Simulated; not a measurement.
# ScAu2 (P1): convergence with wavefunction cutoff

Aim: find how far wavefunction cutoff must go before the results for ScAu2 settle, at LDA. This setting moves, with any that are tied to it; all else stays.

All numbers are computed with an electronic-structure code; they aren't measurements. Logs are shortened: lines on timing, memory, paths and dates and some standing lists are left out, and cuts for length are marked.

**1. The cell of the first run**

The typed cell holds 3 atoms: a = 5.054 Å, b = 5.054 Å, c = 5.054 Å, α = 138.95°, β = 138.95°, γ = 59.46°.

The cell comes from a database or a generator and needn't be the stable form of this composition.

The cell isn't the ideal one: atoms moved at random, drawn with an rms of 0.05 Å.

**2. With wavefunction cutoff 400 eV**

Contents of input.yaml:

```yaml
crystal:
  lattice:
    - [-1.7720936272, 1.7720936272, 4.388505034]
    - [1.7720936272, -1.7720936272, 4.388505034]
    - [1.7720936272, 1.7720936272, -4.388505034]
  atoms:
    - { symbol: Au, position: [0.333959, 0.340097, 0.01] }
    - { symbol: Au, position: [0.649752, 0.667198, -0.005642] }
    - { symbol: Sc, position: [0.003913, 0.001719, -0.003803] }
hamiltonian:
  xc: lda
  pseudopotentials: { kind: paw, level: accurate }
kpoints:
  mp_grid: { grid: [6, 6, 8] }
scf:
  occupations: { method: methfessel_paxton, width: 0.05 }
output:
  forces: true
  stress: true
  eigenvalues: true
basis:
  ecutwfc: "400 eV"
```

Potentials or basis: built-in PAW earlier set.

On the command line:

```bash
dft run input.yaml --threads 2 --pin off --max-ram 5632MiB --backend cpu --events-out ev --progress --plain --runs-dir out
```

Run time: 12 s. Hardware: 2 threads of Arm Neoverse V1, shared host; peak memory 0.4 GiB.

What came out:

| Quantity | Value |
| --- | --- |
| Free energy | -27879.4422 eV |
| Pressure | -7.9 GPa |
| Largest force | 0.461 eV/Å |
| Band gap on the k mesh | none (metal or under the smearing width) |

**3. With wavefunction cutoff 500 eV**

Edit input.yaml of step 2 so:

```diff
@@ -21,2 +21,2 @@
 basis:
-  ecutwfc: "400 eV"
+  ecutwfc: "500 eV"
```

Potentials or basis: built-in PAW earlier set.

On the command line:

```bash
dft run input.yaml --threads 2 --pin off --max-ram 5632MiB --backend cpu --events-out ev --progress --plain --runs-dir out
```

It took 15 s on 2 threads of Arm Neoverse V1, shared host; peak memory 0.47 GiB.

What came out:

```yaml
Free_energy: -27880.5413 eV
Pressure: -7.5 GPa
Largest_force: 0.441 eV/Å
Band_gap_on_the_k_mesh: none (metal or under the smearing width)
```

**4. With wavefunction cutoff 600 eV**

Edit input.yaml of step 3 so:

```diff
@@ -21,2 +21,2 @@
 basis:
-  ecutwfc: "500 eV"
+  ecutwfc: "600 eV"
```

On the command line:

```bash
dft run input.yaml --threads 2 --pin off --max-ram 5632MiB --backend cpu --events-out ev --progress --plain --runs-dir out
```

Run time: 21 s. Hardware: 2 threads of Arm Neoverse V1, shared host; peak memory 0.52 GiB.

What came out:

| Property | Result |
| --- | --- |
| Free energy | -27880.5960 eV |
| Pressure | -7.5 GPa |
| Largest force | 0.443 eV/Å |
| Band gap on the k mesh | none (metal or under the smearing width) |

**5. With wavefunction cutoff 700 eV**

Edit input.yaml of step 4 so:

```diff
@@ -21,2 +21,2 @@
 basis:
-  ecutwfc: "600 eV"
+  ecutwfc: "700 eV"
```

On the command line:

```bash
dft run input.yaml --threads 2 --pin off --max-ram 5632MiB --backend cpu --events-out ev --progress --plain --runs-dir out
```

It took 26 s on 2 threads of Arm Neoverse V1, shared host; peak memory 0.59 GiB.

Results:

| Property | Result |
| --- | --- |
| Free energy | -27880.5967 eV |
| Pressure | -7.5 GPa |
| Largest force | 0.443 eV/Å |
| Band gap on the k mesh | none (metal or under the smearing width) |

**6. With wavefunction cutoff 850 eV**

Edit input.yaml of step 5 so:

```diff
@@ -21,2 +21,2 @@
 basis:
-  ecutwfc: "700 eV"
+  ecutwfc: "850 eV"
```

Potentials or basis: built-in PAW earlier set.

On the command line:

```bash
dft run input.yaml --threads 2 --pin off --max-ram 5632MiB --backend cpu --events-out ev --progress --plain --runs-dir out
```

Wall time 36 s (2 threads of Arm Neoverse V1, shared host); peak memory 0.7 GiB.

Results (log left out):

```
Free energy            : -27880.5973 eV
Pressure               : -7.5 GPa
Largest force          : 0.443 eV/Å
Band gap on the k mesh : none (metal or under the smearing width)
```

**7. With wavefunction cutoff 1000 eV**

Edit input.yaml of step 6 so:

```diff
@@ -21,2 +21,2 @@
 basis:
-  ecutwfc: "850 eV"
+  ecutwfc: "1000 eV"
```

On the command line:

```bash
dft run input.yaml --threads 2 --pin off --max-ram 5632MiB --backend cpu --events-out ev --progress --plain --runs-dir out
```

Run time: 37 s. Hardware: 2 threads of Arm Neoverse V1, shared host; peak memory 0.83 GiB.

Results (log left out):

* Free energy: -27880.5979 eV
* Pressure: -7.5 GPa
* Largest force: 0.443 eV/Å
* Band gap on the k mesh: none (metal or under the smearing width)

**8. With wavefunction cutoff 1200 eV**

Edit input.yaml of step 7 so:

```diff
@@ -21,2 +21,2 @@
 basis:
-  ecutwfc: "1000 eV"
+  ecutwfc: "1200 eV"
```

On the command line:

```bash
dft run input.yaml --threads 2 --pin off --max-ram 5632MiB --backend cpu --events-out ev --progress --plain --runs-dir out
```

Run time: 52 s. Hardware: 2 threads of Arm Neoverse V1, shared host; peak memory 1 GiB.

It converged, with:

```
Free energy            : -27880.5985 eV
Pressure               : -7.5 GPa
Largest force          : 0.443 eV/Å
Band gap on the k mesh : none (metal or under the smearing width)
```

**9. With wavefunction cutoff 1400 eV**

Edit input.yaml of step 8 so:

```diff
@@ -21,2 +21,2 @@
 basis:
-  ecutwfc: "1200 eV"
+  ecutwfc: "1400 eV"
```

Potentials or basis: built-in PAW earlier set.

On the command line:

```bash
dft run input.yaml --threads 2 --pin off --max-ram 5632MiB --backend cpu --events-out ev --progress --plain --runs-dir out
```

It took 70 s on 2 threads of Arm Neoverse V1, shared host; peak memory 1.2 GiB.

Results (log left out):

```
Free energy            : -27880.5988 eV
Pressure               : -7.5 GPa
Largest force          : 0.443 eV/Å
Band gap on the k mesh : none (metal or under the smearing width)
```

**10. With wavefunction cutoff 1700 eV**

Edit input.yaml of step 9 so:

```diff
@@ -21,2 +21,2 @@
 basis:
-  ecutwfc: "1400 eV"
+  ecutwfc: "1700 eV"
```

Potentials or basis: built-in PAW earlier set.

On the command line:

```bash
dft run input.yaml --threads 2 --pin off --max-ram 5632MiB --backend cpu --events-out ev --progress --plain --runs-dir out
```

Standard output:

```text
Warning: RAYON_NUM_THREADS=2 ignored (pool sized by the plan → 2); use --threads N
basis.fft_grid_basis auto: the FFT boxes are laid along the combinations [[1, 0, 1], [0, 1, 1], [0, 0, 1]] of the cell's own vectors, 3.544, 3.544 and 5.054 Å long. The dense box has 48×48×72 points. Along the cell's own vectors, as sized, it would have 72×72×72, 2.25 times as many. basis.fft_grid_basis: typed keeps the cell's own vectors: state it where this run's energies or levels are differenced outside the engine with another run's, or held beside a run that keeps those vectors.
Engine: dft, aarch64-unknown-linux-gnu
Pseudopotentials: kind: paw, level: accurate
Pseudopotential: Au, paw, valence charge 19, recommended cutoff 864 eV (high), Au.paw
Pseudopotential: Sc, paw, valence charge 11, recommended cutoff 920 eV (high), Sc.paw
Functional definition: SPW92
  exchange = slater_x
  correlation = pw_c
Crystal: 3 atoms, lattice volume = 55.125 Å³
Basis set: ecut = 1700 eV, 8721 PW (Γ), FFT grids on a1+a3, a2+a3, a3
Bands: 30, of which v1, the nominal top of the filled ones, is band 25 counted from 1 (24 counted from 0)
Symmetry: 1 space group operations
Space group: P1 (ITA 1), of the structure as read, at distance tolerance 3.8e-5 Å
k-points: 148 of 288 (time reversal used)
Non-local potential: Au, projectors of the file, l = 0: 3, l = 1: 3, l = 2: 2, l = 3: 2
Non-local potential: Sc, projectors of the file, l = 0: 2, l = 1: 2, l = 2: 2, l = 3: 1
PAW form: soft (Blöchl's): semilocal exchange-correlation on the pseudo side does not see the compensation charge
PAW frozen core: Au, regenerated for the run's functional, and the local potential with it (the file was generated under x = pbe(κ = 0.804, μ = 0.2195149727645171), c = pbe(β = 0.06672455060314922))
PAW frozen core: Sc, regenerated for the run's functional, and the local potential with it (the file was generated under x = pbe(κ = 0.804, μ = 0.2195149727645171), c = pbe(β = 0.06672455060314922))
PAW one-centre angular grid: Au, 590 points (default); XC on 96 Gauss nodes
PAW one-centre angular grid: Sc, 590 points (default); XC on 64 Gauss nodes
Initial density: superposition of atomic densities (chi_scale 0.1, normalization cell, long waves kept (reshape's long-wave potential 0.00 eV rms))
Initial wavefunctions: pseudopotential atomic-orbital guess
Functional: x = slater, c = lda
SCF iter   1: F=—  HF=-27892.330742 eV  |F-HF|=—  |Δ(HF+E_count)|=         —  Δρ=3.66e-1  dr2=1.50e2  ethr=3.10e-3  ⟨swp⟩=4.2  Hψ=14643  notcnv=0
preconditioner: auto → Kerker (q_TF=auto, 2.675 Å⁻¹)  [metal: Δε(μ)=0.002 eV  Ē_g=4.014 eV  σ=0.050 eV  W_gap=0.03  n_scr=14 (ndim 8)  ℏωp=25.0 eV  f_vac=0.000  D(μ)=4.74/eV (n_scr^D=52)]
SCF iter   2: F=—  HF=-27885.175873 eV  |F-HF|=—  |Δ(HF+E_count)|=    7.15e0  S|Δr|=    0.00e0  Δρ=1.96e-1  dr2=4.10e1  ethr=3.10e-3  ⟨swp⟩=2.2  Hψ=8219  notcnv=0  defer=70
SCF iter   3: F=—  HF=-27881.781120 eV  |F-HF|=—  |Δ(HF+E_count)|=    3.39e0  S|Δr|=    0.00e0  Δρ=8.82e-2  dr2=7.67e0  ethr=3.10e-3  ⟨swp⟩=2.8  Hψ=7809  notcnv=0  defer=90
SCF iter   4: F=—  HF=-27880.740816 eV  |F-HF|=—  |Δ(HF+E_count)|=    1.04e0  S|Δr|=    0.00e0  Δρ=2.73e-2  dr2=6.73e-1  ethr=3.10e-3  ⟨swp⟩=2.4  Hψ=6561  notcnv=0  defer=153
SCF iter   5: F=—  HF=-27880.617128 eV  |F-HF|=—  |Δ(HF+E_count)|=   1.24e-1  S|Δr|=    0.00e0  Δρ=9.26e-3  dr2=8.28e-2  ethr=1.37e-3  ⟨swp⟩=2.2  Hψ=5857  notcnv=0  defer=156
SCF iter   6: F=—  HF=-27880.599524 eV  |F-HF|=—  |Δ(HF+E_count)|=   1.76e-2  S|Δr|=    0.00e0  Δρ=2.21e-3  dr2=5.09e-3  ethr=1.69e-4  ⟨swp⟩=2.6  Hψ=5627  notcnv=0  defer=156
SCF iter   7: F=—  HF=-27880.598684 eV  |F-HF|=—  |Δ(HF+E_count)|=   8.41e-4  S|Δr|=    0.00e0  Δρ=6.88e-4  dr2=5.30e-4  ethr=1.04e-5  ⟨swp⟩=2.1  Hψ=5558  notcnv=0  defer=156
SCF iter   8: F=—  HF=-27880.598592 eV  |F-HF|=—  |Δ(HF+E_count)|=   9.14e-5  S|Δr|=    0.00e0  Δρ=1.73e-4  dr2=3.28e-5  ethr=1.08e-6  ⟨swp⟩=2.0  Hψ=5297  notcnv=0  defer=156
SCF iter   9: F=—  HF=-27880.598948 eV  |F-HF|=—  |Δ(HF+E_count)|=   3.56e-4  S|Δr|=    0.00e0  Δρ=6.23e-5  dr2=3.67e-6  ethr=6.69e-8  ⟨swp⟩=2.3  Hψ=6700  notcnv=0  defer=156
SCF iter  10: F=-27880.598948 eV  HF=-27880.598948 eV  |F-HF|=7.09e-8  |Δ(HF+E_count)|=   6.36e-7  S|Δr|=    0.00e0  Δρ=1.11e-5  dr2=8.79e-8  ethr=2.04e-10  ⟨swp⟩=13.5  Hψ=31031  notcnv=0
SCF 1 converged in 10 iterations: F = -27880.598948 eV  dr2 = 8.79e-8
SCF converged after 10 iterations
Stability not checked: this state was not tested for a lower state beside it, because cold or Methfessel-Paxton smearing, or corrected tetrahedra, fill the levels in a way that the test cannot read (fill_not_monotonic; see scf.lower_state_search)
Free energy (F): -27880.598948 eV
Harris-Foulkes:  -27880.598948 eV  (|F-HF|=7.09e-8)
Internal energy: -27880.598861 eV  (E = F + TS)
E sigma→0 (E₀):  -27880.598926 eV
Entropy (-TS):   -0.000086 eV (-0.029 meV/atom)
Fermi energy:    16.803319 eV
Step filling:    the computed levels leave a gap of 0.0137 eV = 0.3 smearing widths at the electron count; against every level under it full and every level over it empty, smearing changes F+E_penalty+E_count by -9.91e-3 meV and its σ→0 estimate by +0.012 meV
--- Per-component energies (eV) ---
  E_band       = -661.868949
  E_kinetic    = 2179.889664
  E_local      = -7686.875138  (includes V_loc(G=0)·N_el)
  E_nonlocal   = 2564.705338
  E_hartree    = 1883.148319
  E_xc         = -783.038296
  E_vxc        = -941.076219  (∫ρ·V_xc dr)
  E_paw        = -19569.195576  (= ΣΔE_a)
  E_vpaw       = -544.811598  (= ΣTr[D̂ρ^β])
  E_aug_tail   = -0.000000  (compensation charges beyond the density's cutoff)
  E_ewald      = -6470.587721
  E_core_change = 1.354549  (= ΣΔE_core)
  E_smearing   = -0.000086  (= −TS)
  E_closure    = -0.000000  (closes the sum)
  Σ components = -27880.598948   (vs F -27880.598948, Δ=0.00e0)
--- Forces (eV/Å), atoms counted from 1 ---
  atom   1  Au    -0.10062833    -0.10708915     0.34936265
  atom   2  Au    -0.06241969     0.18702797     0.05453068
  atom   3  Sc     0.16305302    -0.07993803    -0.40393302
  max |Σ_I F_I| component: 3.97e-5 eV/Å
--- Stress (GPa, compression-positive) ---
       -6.978284       0.017289      -0.072147
        0.017289      -7.019080       0.065331
       -0.072147       0.065331      -8.607419
  P = ⅓ Tr σ = -7.5349 GPa (-75.349 kbar)
--- Band table (eV; the first three rows and the last of 148) ---
  k-point 0: bands = ["-89.2927", "-89.2074", "-40.5288", "-40.4910", "-40.4883", "-40.4158", "-40.3774", "-40.3754", "-32.4273", "-11.3202", "-11.2945", "-11.2906", "8.1526", "11.0681", "11.5761", "11.7663", "11.9371", "12.2792", "12.4317", "12.4859", "12.6049", "12.6067", "13.7171", "16.0516", "17.9650", "18.1333", "18.1568", "19.1446", "19.5785", "22.5893"]
  k-point 1: bands = ["-89.2926", "-89.2074", "-40.5284", "-40.4931", "-40.4877", "-40.4152", "-40.3789", "-40.3777", "-32.4248", "-11.3167", "-11.3081", "-11.3060", "8.5971", "11.1953", "11.5108", "11.6298", "11.9452", "12.0534", "12.3280", "12.4520", "12.5724", "12.9700", "13.6962", "16.3267", "17.6951", "17.9671", "18.0853", "19.4755", "20.4918", "22.7058"]
  k-point 2: bands = ["-89.2924", "-89.2075", "-40.5264", "-40.4974", "-40.4877", "-40.4201", "-40.3803", "-40.3787", "-32.4192", "-11.3407", "-11.3401", "-11.3093", "9.6402", "11.0673", "11.5091", "11.5574", "11.9098", "12.1048", "12.2272", "12.5595", "12.6536", "13.2937", "13.8885", "16.6259", "17.3793", "17.7241", "18.4332", "18.8856", "20.6815", "22.6438"]
  k-point 147: bands = ["-89.2925", "-89.2076", "-40.5051", "-40.4921", "-40.4904", "-40.4422", "-40.3747", "-40.3730", "-32.4257", "-11.3291", "-11.2933", "-11.2894", "9.7119", "10.5950", "10.6540", "11.2984", "11.7899", "11.8199", "12.0376", "12.9598", "13.1984", "13.2539", "13.4274", "14.1761", "17.8762", "19.2342", "19.2352", "19.3452", "19.6884", "21.5758"]
```

Run time: 1.7 min. Hardware: 2 threads of Arm Neoverse V1, shared host; peak memory 1.5 GiB.

What came out:

* Free energy: -27880.5989 eV
* Pressure: -7.5 GPa
* Largest force: 0.443 eV/Å
* Band gap on the k mesh: none (metal or under the smearing width)

**11. Summary**

```tsv
wavefunction cutoff	energy less the tightest run, at zero smearing (meV/atom)	pressure (GPa)	largest force (eV/Å)	SCF cycles	CPU time (s)	peak memory (GiB)
400 eV	385.58	-7.90	0.461	10	24	0.4
500 eV	19.20	-7.53	0.441	10	30	0.47
600 eV	1.00	-7.53	0.443	10	43	0.52
700 eV	0.74	-7.53	0.443	10	51	0.59
850 eV	0.56	-7.53	0.443	10	71	0.7
1000 eV	0.34	-7.53	0.443	10	74	0.83
1200 eV	0.16	-7.53	0.443	10	100	1
1400 eV	0.04	-7.53	0.443	10	140	1.2
1700 eV	0.00	-7.53	0.443	10	210	1.5
```

Against the tightest run, the energy stays within 1 meV/atom from 600 eV on; the pressure stays within 0.1 GPa from 500 eV on; the largest force stays within 0.005 eV/Å from 500 eV on. The tightest run that finished is the yardstick and may itself not be fully converged.

Caveats: the PAW data sets come from PBE, with cores solved anew for the run's functional, which leaves a small shift of forces and pressure.
